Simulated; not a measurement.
# Two states of NiF2

```
Ni F
1.0
     4.64337    0.00000    0.00000
     0.00000    4.64337    0.00000
     0.00000    0.00000    3.07880
Ni F
2 4
Direct
  0.00000 0.00000 0.00000
  0.50000 0.50000 0.50000
  0.30200 0.30200 0.00000
  0.19800 0.80200 0.50000
  0.69800 0.69800 0.00000
  0.80200 0.19800 0.50000
```

Method: r2SCAN, with U_eff = 2.52 eV on Ni d (all-electron-ortho-atomic projectors); PAW, plane waves to 500 eV, 5×5×8 Γ-centred mesh, fermi-dirac occupations (width 0.1 eV), atoms fixed.

State A: Ni1 up, Ni2 down (collinear spin). State B: Ni1 up, Ni2 up (collinear spin).

Which state is lower, and how do they differ?

State A is lower by 6.8 meV an atom at zero smearing.

| state | free energy (meV/atom) | largest moment in a small sphere (μB) | net moment (μB/cell) | gap on mesh (eV) | pressure (GPa) | largest force (eV/Å) |
| --- | --- | --- | --- | --- | --- | --- |
| A | 0.0 | 1.75 | 0.00 | 4.91 | 0.7 | 0.09 |
| B | 6.8 | 1.76 | 4.00 | 4.29 | 1.0 | 0.11 |

Origin: a database entry at a rescaled volume. Caveats: gaps of Fe, Co and Ni magnets come out low on these datasets; an odd or shifted mesh can miss the band edges, so this level's true gap may be smaller.

Cost: of two timed runs behind this (inputs of 6 atoms), the shorter took 92 s of wall time and the longer 2.1 min, on one thread (processor not recorded). The program was a development build.
